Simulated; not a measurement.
## Sr4Cl6O: Electric field gradients

The cell is a computed structure from the Materials Project (it need not be an observed phase), atoms as given.

```xyz
22
Lattice="9.5017 0.0000 0.0000 -4.7509 8.2288 0.0000 0.0000 0.0000 7.2381" Properties=species:S:1:pos:R:3 pbc="T T T"
Sr    2.8032    1.6185    2.8601
Sr    1.9476    6.6103    6.4792
Sr   -1.9476    6.6103    6.4792
Sr    4.7509    4.9918    2.8601
Sr    6.6985    1.6185    2.8601
Sr    0.0000    3.2369    6.4792
Sr    4.7509    2.7429    5.9804
Sr    0.0000    5.4858    2.3614
Cl    2.7423    7.0691    2.0689
Cl    2.0086    1.1597    5.6880
Cl    7.4932    1.1597    5.6880
Cl    0.0000    2.3193    2.0689
Cl    0.0000    7.6744    4.3969
Cl    2.8555    3.8372    0.7778
Cl    6.6463    3.8372    0.7778
Cl   -1.8954    4.3915    4.3969
Cl    1.8954    4.3915    4.3969
Cl    4.7509    0.5543    0.7778
Cl    4.7509    5.9095    5.6880
Cl   -2.7423    7.0691    2.0689
O     0.0000    5.4858    7.2369
O     4.7509    2.7429    3.6178
```

Atom numbers follow the list; atoms alike are taken as one site, whose name carries the number of the first.

Level of theory: DFT, r2SCAN, plane waves and PAW, scalar-relativistic, 500 eV cutoff, Γ-centred 3×3×3 k-points, Fermi–Dirac smearing 0.02 eV.

Conventions: |V_zz| ≥ |V_yy| ≥ |V_xx|, η = (V_xx − V_yy)/V_zz, C_Q = eQV_zz/h. Directions are in the Cartesian axes of the cell vectors above, for the atom listed; none is given where the gradient is under 0.02 or η is above 0.95.

Task: Which values are expected at the nuclei?

Result: 

```csv
site,first atom,first shell,V_zz (10²¹ V/m²),η,"direction of V_zz (x, y, z)"
Sr1,1,"1 O at 2.37 Å, 7 Cl at 2.97–3.30 Å",-9.01,0.08,0.83 0.48 0.28
Sr7,7,"1 O at 2.36 Å, 6 Cl at 2.99–3.18 Å",-11.31,0.00,0.00 0.00 1.00
Cl9,9,4 Sr at 2.97–3.18 Å,-1.06,0.49,0.68 0.39 -0.62
Cl13,13,6 Sr at 2.99–3.66 Å,1.72,0.10,0.00 -0.48 0.88
O,21,4 Sr at 2.36–2.37 Å,0.48,0.00,0.00 0.00 1.00
```

An axis of threefold or higher order runs through Sr7 and O, so V_zz lies along it and η is zero. At Sr1 V_zz points along its shortest bond, to O (within 3°).

Without spin–orbit coupling (the program notes it for Sr) the gradients can shift by some per cent, and by up to a factor of two, as the program warns.

Hardware: 1 thread of AMD EPYC 9R14 (Zen 4) (x86_64; 16 cores open to the job, memory cap 2.5 GiB, no GPU), a shared host with a load of 1.1 a core. Wall time 69 s, CPU time 69 s, peak memory 1.9 GiB.
